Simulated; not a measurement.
# Cs2PdCl4 (P4/mmm): one cell, many starting occupations (series 2), part 3 of 3

Task: map the metastable states of Cs2PdCl4 (P4/mmm) by varying the start. Cell and atoms stay fixed.

DFT PBE+U (U_eff = 4 eV on Pd d), plane waves, PAW. Earlier steps stand in the parts before.

### 5 Random orbitals: fully mixed, one electron more

Contents of input.yaml:

```yaml
crystal:
  lattice:
    - [7.41579957, 0.0, 0.0]
    - [0.0, 7.41579957, 0.0]
    - [0.0, 0.0, 4.67919973]
  atoms:
    - { symbol: Cs, position: [0.0, 0.5, 0.5] }
    - { symbol: Cs, position: [0.5, 0.0, 0.5] }
    - { symbol: Pd, position: [0.0, 0.0, 0.0], spin: 1.0 }
    - { symbol: Cl, position: [0.221, 0.221, 0.0] }
    - { symbol: Cl, position: [0.779, 0.221, 0.0] }
    - { symbol: Cl, position: [0.779, 0.779, 0.0] }
    - { symbol: Cl, position: [0.221, 0.779, 0.0] }
basis:
  ecutwfc: 420
  ecutrho_ratio: 4
kpoints:
  mp_grid: { grid: [3, 3, 4] }
hamiltonian:
  xc: pbe
  hubbard:
    sites:
      - { site: 2, l: d, u_eff: 4.0, starting_ns: [{ spin: up, occupation_matrix: s2up }, { spin: down, occupation_matrix: s2down }] }
    occupation_matrices:
      s2up:
        matrix:
          - [0.97, 0.0, 0.0, 0.0, 0.0]
          - [0.0, 0.97, 0.0, 0.0, 0.0]
          - [0.0, 0.0, 0.97, 0.0, 0.0]
          - [0.0, 0.0, 0.0, 0.97, 0.0]
          - [0.0, 0.0, 0.0, 0.0, 0.97]
      s2down:
        matrix:
          - [0.92442, 0.10774, -0.0145, -0.07252, 0.1554]
          - [0.10774, 0.71534, 0.03428, 0.17141, -0.3673]
          - [-0.0145, 0.03428, 0.96539, -0.02307, 0.04944]
          - [-0.07252, 0.17141, -0.02307, 0.85463, 0.24722]
          - [0.1554, -0.3673, 0.04944, 0.24722, 0.44023]
    ns_hold: { iters: 12 }
scf:
  occupations: { method: gaussian, width: 0.05 }
  lower_state_search: "off"
  max_iter: 150
output:
  forces: true
  stress: true
  eigenvalues: true
  populations: true
  hubbard: { sites: [{ site: 2, l: d }] }
magnetization:
  spin_polarized: true
```

The typed matrices put 0.97 on the chosen orbitals and 0.02 on the others, and are held for 12 cycles.

Launch:

```console
$ dft run input.yaml --threads 4 --pin off --max-ram 6144MiB --backend cpu --events-out ev --progress --plain --runs-dir out
```

The program printed, cut to the lines that bear on the results:

```text
Warning: crystal.symmetry: narrowed to the stabiliser of the occupation matrices — unitary ops 16 → 2; lowered by the specified shell (site 2, l: d); largest admitted image defect 4.4e-16, smallest excluded 4.2e-1 — at a splitting's scale: the group the occupation matrices' own texture admits
Warning: RAYON_NUM_THREADS=4 ignored (pool sized by the plan → 4); use --threads N
Cs: projections on atomic orbitals take those of the free atom [Kr 4d10] 5s2 5p6 6s1, of charge +0.00 (hamiltonian.pseudopotentials.projection_atoms); the dataset's partial waves leave at most 8.5e-6 of an orbital's norm unspanned inside its sphere
[...]
WARN: the starting moments were not kept: the SCF closed with an absolute magnetisation of 1.2e-5 μB, where they sum to 1 μB in size (1 site). That is at most 0.1 of that sum. Measured as dr2_m measures the in/out step, that magnetisation stands 8.3e-11 eV from none, at or under the [...]
--- Occupation matrices: 1 shell (run DFT+U table (all-electron-ortho-atomic); ε = 7.73e-4) ---
  Pd2 d_4D: site group D4h (4/mmm)
  Pd2 d_4D up     Tr n = 4.5136  λ = 0.550 0.982 0.992 0.995 0.995  [xy 1.00 B2g(1.00) | z2 1.00 A1g(1.00) | x2-y2 1.00 B1g(1.00) | 2× xz 0.50 Eg(1.00)]
  Pd2 d_4D dn     Tr n = 4.5136  λ = 0.550 0.982 0.992 0.995 0.995  [xy 1.00 B2g(1.00) | z2 1.00 A1g(1.00) | x2-y2 1.00 B1g(1.00) | 2× xz 0.50 Eg(1.00)]
  specified occupation → Pd2 d_4D up: matrix, ‖Δ‖_F = 0.4227, Tr Δ = +0.3364, displaced = 0.2522, d_λ = 0.4227; orbital distance = 0.0000
  specified occupation → Pd2 d_4D dn: matrix, ‖Δ‖_F = 0.8092, Tr Δ = -0.6136, displaced = 0.5311, d_λ = 0.5313; orbital distance = 0.9406
  Tr n, λ and their labels are of the run-group-symmetrised matrices; stabiliser: 32 of 32 elements of G0×{1,Θ} (closed), max defect 1.2e-5 at τ = 1.6e-4
```

Run time: 24 s. Hardware: 4 threads of Intel Xeon Platinum 8259CL at 2.50GHz (Skylake/Cascade Lake), shared host; peak memory 0.95 GiB.

It ends with a gap on the mesh of 2.60 eV, pressure 1.1 GPa, no moment over 0.05 μB in any sphere, largest force component 0.15 eV/Å, 2 symmetry operations imposed. The program reports that the typed filling wasn't kept.

How the shells are filled (orbitals counted by the eigenvalues of the occupation matrices):

```
         shell  channel  electrons  over 0.8  0.2 to 0.8  under 0.2
Pd 4d (atom 3)       up       4.51         4           1          0
Pd 4d (atom 3)     down       4.51         4           1          0
```

### 6 Random orbitals: drawn by pairs, second filling

input.yaml, as its differences from that of step 5:

```diff
@@ -8,3 +8,3 @@
     - { symbol: Cs, position: [0.5, 0.0, 0.5] }
-    - { symbol: Pd, position: [0.0, 0.0, 0.0], spin: 1.0 }
+    - { symbol: Pd, position: [0.0, 0.0, 0.0], spin: 0.3 }
     - { symbol: Cl, position: [0.221, 0.221, 0.0] }
@@ -27,2 +27,9 @@
           - [0.97, 0.0, 0.0, 0.0, 0.0]
+          - [0.0, 0.25587, 0.0, 0.0, 0.41042]
+          - [0.0, 0.0, 0.97, 0.0, 0.0]
+          - [0.0, 0.0, 0.0, 0.97, 0.0]
+          - [0.0, 0.41042, 0.0, 0.0, 0.73413]
+      s2down:
+        matrix:
+          - [0.97, 0.0, 0.0, 0.0, 0.0]
           - [0.0, 0.97, 0.0, 0.0, 0.0]
@@ -30,11 +37,4 @@
           - [0.0, 0.0, 0.0, 0.97, 0.0]
-          - [0.0, 0.0, 0.0, 0.0, 0.97]
-      s2down:
-        matrix:
-          - [0.92442, 0.10774, -0.0145, -0.07252, 0.1554]
-          - [0.10774, 0.71534, 0.03428, 0.17141, -0.3673]
-          - [-0.0145, 0.03428, 0.96539, -0.02307, 0.04944]
-          - [-0.07252, 0.17141, -0.02307, 0.85463, 0.24722]
-          - [0.1554, -0.3673, 0.04944, 0.24722, 0.44023]
-    ns_hold: { iters: 12 }
+          - [0.0, 0.0, 0.0, 0.0, 0.02]
+    ns_hold: { iters: 5 }
 scf:
```

The typed matrices put 0.97 on the chosen orbitals and 0.02 on the others, and are held for 5 cycles.

Launch:

```console
$ dft run input.yaml --threads 4 --pin off --max-ram 6144MiB --backend cpu --events-out ev --progress --plain --runs-dir out
```

The program printed:

```text
Warning: crystal.symmetry: narrowed to the stabiliser of the occupation matrices — unitary ops 16 → 4; lowered by the specified shell (site 2, l: d); largest admitted image defect 4.4e-16, smallest excluded 7.1e-1 — at a splitting's scale: the group the occupation matrices' own texture admits
Warning: RAYON_NUM_THREADS=4 ignored (pool sized by the plan → 4); use --threads N
Cs: projections on atomic orbitals take those of the free atom [Kr 4d10] 5s2 5p6 6s1, of charge +0.00 (hamiltonian.pseudopotentials.projection_atoms); the dataset's partial waves leave at most 8.5e-6 of an orbital's norm unspanned inside its sphere
Pd: projections on atomic orbitals take those of the free atom [Ar 3d10] 4s2 4p6 4d10, of charge +0.00 (hamiltonian.pseudopotentials.projection_atoms); the dataset's partial waves leave at most 1.0e-5 of an orbital's norm unspanned inside its sphere
Cl: projections on atomic orbitals take those of the free atom [Ne] 3s2 3p5, of charge +0.00 (hamiltonian.pseudopotentials.projection_atoms); the dataset's partial waves leave at most 2.1e-7 of an orbital's norm unspanned inside its sphere
[... 10 set-up lines as earlier in the session ...]
Crystal: 7 atoms, lattice volume = 257.328 Å³
Basis set: ecut = 420 eV, 5047 PW (Γ), exchange–correlation on 100×100×64 points (8 copies of the dense FFT grid, shifted against one another)
Bands: 40, of which v1, the nominal top of the filled ones, is band 32 counted from 1 (31 counted from 0)
Symmetry: 4 space group operations
k-points: 14 of 36
[... 8 set-up lines as earlier in the session ...]
Starting moments: Σ|m| = 0.3 μB on 1 of 7 sites
[... 2 set-up lines as earlier in the session ...]
SCF iter   1: F=—  HF=-22645.855986 eV  |F-HF|=—  |Δ(HF+E_count)|=         —  Δρ=4.15e-2 (↑4.15e-2 ↓3.39e-2)  dr2=2.41e1  dr2_m=4.43e-1  M=-0.000 μB ∫|m|=0.805 μB  β_m=0.30  ethr=3.10e-3  ⟨swp⟩=10.3  Hψ=5665  notcnv=0
preconditioner: auto → Resta (q_TF=auto, 2.164 Å⁻¹)  ε∞=3.7  [insulator: Δε(μ)=0.361 eV  Ē_g=10.185 eV  σ=0.050 eV  W_gap=1.00  n_scr=46 (ndim 8)  ℏωp=16.7 eV  f_vac=0.116  D(μ)=0.00/eV (n_scr^D=0)  ε∞_Penn≈3.7]
spin=Collinear: Resta preconditioning applied to the charge; magnetization (m = ρ↑ − ρ↓) channel mixes plain (no charge-response kernel on spin).
SCF iter   2: F=—  HF=-22641.311590 eV  |F-HF|=—  |Δ(HF+E_count)|=    4.54e0  Δρ=1.85e-2 (↑1.85e-2 ↓1.79e-2)  dr2=4.40e0  dr2_m=1.35e-1  M=0.000 μB ∫|m|=0.659 μB  β_m=0.30  ethr=3.10e-3  ⟨swp⟩=3.6  Hψ=2552  notcnv=0  defer=85
SCF iter   3: F=—  HF=-22640.130883 eV  |F-HF|=—  |Δ(HF+E_count)|=    1.18e0  Δρ=1.08e-2 (↑9.36e-3 ↓1.08e-2)  dr2=1.30e0  dr2_m=4.52e-2  M=0.000 μB ∫|m|=0.626 μB  β_m=0.30  ethr=3.10e-3  ⟨swp⟩=3.4  Hψ=2054  notcnv=0  defer=85
SCF iter   4: F=—  HF=-22639.545691 eV  |F-HF|=—  |Δ(HF+E_count)|=   5.85e-1  Δρ=4.92e-3 (↑4.92e-3 ↓4.41e-3)  dr2=1.58e-1  dr2_m=3.16e-2  M=0.000 μB ∫|m|=0.664 μB  β_m=0.30  ethr=2.04e-3  ⟨swp⟩=5.0  Hψ=2085  notcnv=0  defer=85
SCF iter   5: F=—  HF=-22639.514510 eV  |F-HF|=—  |Δ(HF+E_count)|=   3.12e-2  Δρ=3.33e-3 (↑2.66e-3 ↓3.33e-3)  dr2=6.08e-2  dr2_m=1.19e-2  M=0.000 μB ∫|m|=0.655 μB  β_m=0.30  ethr=2.47e-4  ⟨swp⟩=4.4  Hψ=2124  notcnv=0  defer=93
SCF iter   6: F=—  HF=-22639.511519 eV  |F-HF|=—  |Δ(HF+E_count)|=   2.99e-3  Δρ=2.23e-3 (↑2.23e-3 ↓1.96e-3)  dr2=7.82e-3  dr2_m=8.88e-3  M=0.000 μB ∫|m|=0.676 μB  β_m=0.30  ethr=9.50e-5  ⟨swp⟩=2.2  Hψ=1491  notcnv=0  defer=93
Mixer restart at iter 6: flushing history
SCF iter   7: F=—  HF=-22640.100639 eV  |F-HF|=—  |Δ(HF+E_count)|=         —  Δρ=3.77e-3 (↑3.77e-3 ↓2.13e-3)  dr2=7.50e-2  dr2_m=4.50e-3  M=0.000 μB ∫|m|=0.565 μB  β_m=1.00  ethr=1.22e-5  ⟨swp⟩=2.0  Hψ=1695  notcnv=0  defer=93
SCF iter   8: F=—  HF=-22640.502626 eV  |F-HF|=—  |Δ(HF+E_count)|=   4.02e-1  Δρ=4.67e-3 (↑4.67e-3 ↓2.06e-3)  dr2=7.55e-2  dr2_m=5.91e-3  M=0.000 μB ∫|m|=0.487 μB  β_m=1.00  ethr=1.22e-5  ⟨swp⟩=2.5  Hψ=2352  notcnv=0  defer=93
SCF iter   9: F=—  HF=-22640.762360 eV  |F-HF|=—  |Δ(HF+E_count)|=   2.60e-1  Δρ=4.56e-3 (↑4.56e-3 ↓2.46e-3)  dr2=7.10e-2  dr2_m=3.83e-3  M=0.000 μB ∫|m|=0.410 μB  β_m=0.30  ethr=1.22e-5  ⟨swp⟩=2.2  Hψ=1958  notcnv=0  defer=93
[... 11 lines left out ...]
Mixer restart at iter 20: flushing history
spin-set hold released at iteration 20 (site moments' squared step at or under half its running peak, from the soft ceiling on): the magnetisation degrees of freedom join the quasi-Newton model from the next iteration; the mixer history was flushed
SCF iter  21: F=—  HF=-22641.180528 eV  |F-HF|=—  |Δ(HF+E_count)|=   1.87e-3  Δρ=8.28e-4 (↑8.28e-4 ↓7.27e-4)  dr2=1.23e-5  dr2_m=1.42e-3  M=0.000 μB ∫|m|=0.079 μB  β_m=0.37  ethr=2.67e-9  ⟨swp⟩=3.0  Hψ=2767  notcnv=0  defer=93
SCF iter  22: F=—  HF=-22641.184542 eV  |F-HF|=—  |Δ(HF+E_count)|=   4.01e-3  Δρ=4.42e-4 (↑4.42e-4 ↓3.38e-4)  dr2=1.75e-5  dr2_m=3.58e-4  M=0.000 μB ∫|m|=0.039 μB  β_m=0.66  ethr=2.67e-9  ⟨swp⟩=3.8  Hψ=2991  notcnv=0  defer=93
SCF iter  23: F=—  HF=-22641.185597 eV  |F-HF|=—  |Δ(HF+E_count)|=   1.05e-3  Δρ=9.53e-5 (↑5.76e-5 ↓9.53e-5)  dr2=3.16e-5  dr2_m=6.68e-6  M=0.000 μB ∫|m|=0.004 μB  β_m=0.69  ethr=2.67e-9  ⟨swp⟩=3.8  Hψ=3035  notcnv=0  defer=93
SCF iter  24: F=—  HF=-22641.185615 eV  |F-HF|=—  |Δ(HF+E_count)|=   1.85e-5  Δρ=5.97e-5 (↑2.15e-5 ↓5.97e-5)  dr2=9.03e-6  dr2_m=1.83e-6  M=0.000 μB ∫|m|=0.003 μB  β_m=0.84  ethr=2.67e-9  ⟨swp⟩=3.0  Hψ=2373  notcnv=0  defer=93
SCF iter  25: F=—  HF=-22641.185621 eV  |F-HF|=—  |Δ(HF+E_count)|=   5.33e-6  Δρ=1.55e-5 (↑1.47e-5 ↓1.55e-5)  dr2=1.44e-8  dr2_m=5.28e-7  M=0.000 μB ∫|m|=0.001 μB  β_m=0.92  ethr=1.56e-10  ⟨swp⟩=14.7  Hψ=7705  notcnv=0
SCF iter  26: F=—  HF=-22641.185622 eV  |F-HF|=—  |Δ(HF+E_count)|=   1.67e-6  Δρ=6.70e-6 (↑5.37e-6 ↓6.70e-6)  dr2=3.90e-9  dr2_m=8.48e-8  M=0.000 μB ∫|m|=0.001 μB  β_m=0.96  ethr=2.25e-11  ⟨swp⟩=4.2  Hψ=3607  notcnv=0
iter 27 did not close the SCF: its close was put off for a magnetic moment that had not settled (scf_convergence_deferred on its scf_iter line)
SCF iter  27: F=-22641.185623 eV  HF=-22641.185623 eV  |F-HF|=3.19e-9  |Δ(HF+E_count)|=   2.84e-7  Δρ=1.47e-6 (↑1.47e-6 ↓1.32e-6)  dr2=3.06e-9  dr2_m=3.91e-9  M=0.000 μB ∫|m|=0.000 μB  β_m=0.98  ethr=6.09e-12  ⟨swp⟩=4.5  Hψ=3612  notcnv=0
SCF iter  28: F=-22641.185623 eV  HF=-22641.185623 eV  |F-HF|=1.67e-10  |Δ(HF+E_count)|=   1.08e-8  Δρ=3.07e-7 (↑3.07e-7 ↓2.13e-7)  dr2=2.87e-10  dr2_m=5.92e-11  M=0.000 μB ∫|m|=0.000 μB  ethr=4.77e-12  ⟨swp⟩=1.0  Hψ=3155  notcnv=0
WARN: the starting moments were not kept: the SCF closed with an absolute magnetisation of 1.5e-5 μB, where they sum to 0.3 μB in size (1 site). That is at most 0.1 of that sum. Measured as dr2_m measures the in/out step, that magnetisation stands 8.0e-11 eV from none, at or under the dr2_threshold of 1.0e-7 eV: it is no larger than a step whose dr2_m would equal this threshold. The system may hold no moment; this SCF shows only that its start led to no more than that. To try another start: raise the starting moments (crystal.atoms[].spin, magnetization.per_species, magnetization.initial_magnetization, or on a non-collinear deck that types none of these the spinor_matrix: blocks that start its atoms; where the total moment is fixed, keep their sum and leave initial_magnetization as it is; typed ones take the place of any that the run laid by itself, positive ones on a crystal's lanthanoids without a Hubbard term where scf.initial_density.shell_occupations: [] is typed) or, if the notice of its spin-set hold's release reads "site moments contracting" or "site moments show no strong build", lengthen the hold (scf.mixing.spin_hold: { on: { confirm: 4 } }). Each may lead to a state that holds a moment. A second SCF, from the converged charge density, with the starting moments and any scf.initial_density.shell_occupations laid on it anew, would have followed, and was not run: the deck does not ask for one (magnetization.retry_lost_moments is false, the default). To let it run, set magnetization.retry_lost_moments: true and run the deck again, where that key's refused combinations let it; where memory then withholds it, that run's warning says so.
WARN: hamiltonian.hubbard: on 1 of 2 specified blocks the occupation matrix of this SCF's result fails the test of the specified filling. At site 2 ↑ (sites count from 0 in the list of atoms of the cell that this SCF solves) the least filled combination of the orbitals specified full has occupation 0.660, and the fullest combination of the orbitals specified empty has occupation 0.884; the filling counts as kept where the first is at least 0.75 and exceeds the second by more than 0.25. The state of this SCF's result may not hold the specified filling, though these bounds can also misjudge a state that does. This warning does not say which state is lower in energy, or whether the specified filling is a self-consistent state at all; see hamiltonian.hubbard.sites[].starting_ns, Limitations, and scf.initial_density.shell_occupations in the input reference
SCF 1 converged in 28 iterations: F = -22641.185623 eV  dr2 = 2.87e-10
SCF converged after 28 iterations
Magnetization: 0.0000 μB (32.0000 up, 32.0000 down)
Absolute magnetization: 0.0000 μB (∫|ρ↑−ρ↓|, with the PAW one-centre terms)
Spin contamination: 0.0000 ħ² per cell (⟨S²⟩ above its minimum at these occupations)
Per-site moments (μB) at R_I (Å): [(-9.62009866679833e-9, 1.4549318827884006), (-9.134475066757568e-9, 1.4549318827884006), (-4.506229138848241e-6, 0.9560689365271023), (9.99309807929545e-7, 0.9560689365271025), (9.993098079197152e-7, 0.9560689365271025), (9.993098079922553e-7, 0.9560689365271023), (9.993098080344477e-7, 0.9560689365271025)]
Free energy (F): -22641.185623 eV
Harris-Foulkes:  -22641.185623 eV  (|F-HF|=1.67e-10)
Internal energy: -22641.185623 eV  (E = F + TS)
E sigma→0 (E₀):  -22641.185623 eV
Fermi energy:    2.899857 eV
--- Per-component energies (eV) ---
  E_band       = -649.008388
  E_kinetic    = 1444.535503
  E_local      = -6581.167015  (includes V_loc(G=0)·N_el)
  E_nonlocal   = 392.123169
  E_hartree    = 2711.738227
  E_xc         = -946.702239
  E_vxc        = -953.635603  (∫ρ·V_xc dr)
  E_hubbard    = 1.132343  (on-site DFT+U / exact-exchange correction)
  E_vhub       = -15.789611  (the Hubbard potential's part of the band-sum identity)
  E_paw        = -16521.091659  (= ΣΔE_a)
  E_vpaw       = -358.552540  (= ΣTr[D̂ρ^β])
  E_aug_tail   = 0.000563  (compensation charges beyond the density's cutoff)
  E_ewald      = -3141.754515
  E_smearing   = -0.000000  (= −TS)
  E_closure    = 0.000000  (closes the sum)
  Σ components = -22641.185623   (vs F -22641.185623, Δ=0.00e0)
--- Specified on-site occupations, and those of the state reported ---
  electrons in the specified blocks: 7.8000 specified, 9.0271 found
  site 2 (l=d) ↑: largest change of an orbital's occupation 0.8949; electrons 3.9000 specified, 4.5136 found; spectral distance 0.5313
  site 2 (l=d) ↓: largest change of an orbital's occupation 0.5295; electrons 3.9000 specified, 4.5136 found; spectral distance 0.5313
--- Forces (eV/Å), atoms counted from 1 ---
  atom   1  Cs     0.00000000     0.00000000     0.00000000
  atom   2  Cs     0.00000000     0.00000000     0.00000000
  atom   3  Pd     0.00000000     0.00000000     0.00000000
  atom   4  Cl     0.14787865     0.14787870    -0.00000040
  atom   5  Cl    -0.14787865     0.14787870    -0.00000040
  atom   6  Cl    -0.14787865    -0.14787870     0.00000040
  atom   7  Cl     0.14787865    -0.14787870     0.00000040
  max |Σ_I F_I| component: 0.00e0 eV/Å
--- Stress (GPa, compression-positive) ---
        1.315179       0.000000       0.000000
        0.000000       1.315178      -0.000002
        0.000000       0.000000       0.716929
  P = ⅓ Tr σ = 1.1158 GPa (11.158 kbar)
--- Band table (eV; the first three rows and the last of 28) ---
  k-point 0 ↑: bands = ["-80.6922", "-46.7502", "-46.7502", "-45.7907", "-17.3184", "-17.3024", "-11.7672", "-11.3525", "-11.3525", "-11.2726", "-4.2442", "-4.2442", "-4.1259", "-4.1259", "-4.0997", "-3.9933", "-2.2473", "-2.0483", "-1.7271", "-1.1625", "-1.1625", "-0.1993", "-0.1993", "0.3902", "0.6196", "0.9651", "0.9843", "1.2285", "1.2285", "1.4868", "1.4868", "1.5541", "4.5589", "6.3836", "7.7563", "8.5412", "8.6028", "9.3700", "9.8420", "9.8918"]
  k-point 1 ↑: bands = ["-80.6922", "-46.7502", "-46.7502", "-45.7908", "-17.3051", "-17.2925", "-11.7914", "-11.3350", "-11.3350", "-11.2642", "-4.3153", "-4.2413", "-4.2413", "-4.1811", "-4.1811", "-4.1408", "-2.0512", "-2.0261", "-1.7214", "-1.1271", "-1.1271", "-0.2845", "-0.2845", "0.2134", "0.6449", "0.7768", "1.1309", "1.1309", "1.2286", "1.5438", "1.5438", "1.5779", "4.5664", "7.0038", "7.5320", "8.7198", "9.3171", "9.5627", "9.5627", "9.8187"]
  k-point 2 ↑: bands = ["-80.6923", "-46.7502", "-46.7502", "-45.7908", "-17.2917", "-17.2824", "-11.8173", "-11.3172", "-11.3172", "-11.2557", "-4.5741", "-4.3438", "-4.3438", "-4.1768", "-4.1236", "-4.1236", "-1.9996", "-1.9160", "-1.7154", "-1.0934", "-1.0934", "-0.3823", "-0.3823", "-0.0722", "0.6034", "0.8291", "1.0512", "1.0512", "1.4731", "1.5981", "1.5981", "1.6021", "4.5740", "6.8217", "8.2350", "8.5880", "9.1173", "9.1173", "10.0092", "10.1732"]
  k-point 13 ↓: bands = ["-80.6922", "-46.7502", "-46.7502", "-45.7908", "-17.3004", "-17.2973", "-11.7651", "-11.3398", "-11.3293", "-11.2982", "-4.2883", "-4.2730", "-4.2447", "-4.1764", "-4.1470", "-4.1292", "-2.0703", "-1.8947", "-1.8239", "-1.1748", "-1.1709", "-0.1873", "-0.1747", "0.3499", "0.6826", "0.8438", "0.9178", "0.9994", "1.3283", "1.3701", "1.4845", "1.5425", "4.2068", "7.8499", "8.1339", "8.8717", "9.1058", "9.4581", "9.4998", "9.5052"]
Occupation matrices written to <dir>
--- Löwdin populations: 7 sites ---
  site symbol       q [e]    m [muB]
     0     Cs      8.2143    -0.0000
     1     Cs      8.2143    -0.0000
     2     Pd     17.0165    -0.0000
     3     Cl      7.5526     0.0000
     4     Cl      7.5526     0.0000
     5     Cl      7.5526     0.0000
     6     Cl      7.5526     0.0000
  spilling = 0.005381 (of n_electrons = 64.000000)
--- Occupation matrices: 1 shell (run DFT+U table (all-electron-ortho-atomic); ε = 7.43e-4) ---
  Pd2 d_4D: site group D4h (4/mmm)
  Pd2 d_4D up     Tr n = 4.5136  λ = 0.550 0.982 0.992 0.995 0.995  [xy 1.00 B2g(1.00) | z2 1.00 A1g(1.00) | x2-y2 1.00 B1g(1.00) | 2× xz 0.50 Eg(1.00)]
  Pd2 d_4D dn     Tr n = 4.5136  λ = 0.550 0.982 0.992 0.995 0.995  [xy 1.00 B2g(1.00) | z2 1.00 A1g(1.00) | x2-y2 1.00 B1g(1.00) | 2× xz 0.50 Eg(1.00)]
  specified occupation → Pd2 d_4D up: matrix, ‖Δ‖_F = 0.9582, Tr Δ = -0.6136, displaced = 0.6474, d_λ = 0.5313; orbital distance = 1.2261
  specified occupation → Pd2 d_4D dn: matrix, ‖Δ‖_F = 0.5313, Tr Δ = -0.6136, displaced = 0.3068, d_λ = 0.5313; orbital distance = 0.0000
  Tr n, λ and their labels are of the run-group-symmetrised matrices; stabiliser: 32 of 32 elements of G0×{1,Θ} (closed), max defect 1.1e-5 at τ = 1.6e-4
```

Wall time 17 s (4 threads of Intel Xeon Platinum 8259CL at 2.50GHz (Skylake/Cascade Lake), shared host); peak memory 0.87 GiB.

Result: a gap on the mesh of 2.60 eV, pressure 1.1 GPa, no moment over 0.05 μB in any sphere, largest force component 0.15 eV/Å, 4 symmetry operations imposed. The program reports that the typed filling wasn't kept.

The shells' filling, with natural orbitals sorted by occupation:

| shell | channel | electrons | over 0.8 | 0.2 to 0.8 | under 0.2 |
| --- | --- | --- | --- | --- | --- |
| Pd 4d (atom 3) | up | 4.51 | 4 | 1 | 0 |
| Pd 4d (atom 3) | down | 4.51 | 4 | 1 | 0 |

### 7 All runs side by side

This closing draws on all 3 parts.

Energies count from the lowest free state and have the smearing extrapolated to zero.

| start | energy (meV/atom) | gap (eV) | pressure (GPa) | largest moment (μB) | SCF cycles | time |
| --- | --- | --- | --- | --- | --- | --- |
| random orbitals: fully mixed, first filling (earlier series) | 0.0 | 2.60 | 1.1 | 0.00 | 27 | 28 s |
| random orbitals: fully mixed, first filling | 0.0 | 2.60 | 1.1 | 0.00 | 25 | 19 s |
| random orbitals: drawn by pairs, second filling | 0.0 | 2.60 | 1.1 | 0.00 | 28 | 17 s |
| random orbitals: fully mixed, one electron more | 0.0 | 2.60 | 1.1 | 0.00 | 29 | 24 s |
| random orbitals: single harmonics, second filling | 0.0 | 2.60 | 1.1 | 0.00 | 24 | 12 s |
| random orbitals: single harmonics, first filling | 0.0 | 2.60 | 1.1 | 0.00 | 28 | 14 s |

The 6 free runs end within about 1 meV/atom of each other. The lowest state found need not be the ground state, and the geometry wasn't relaxed for any of them.
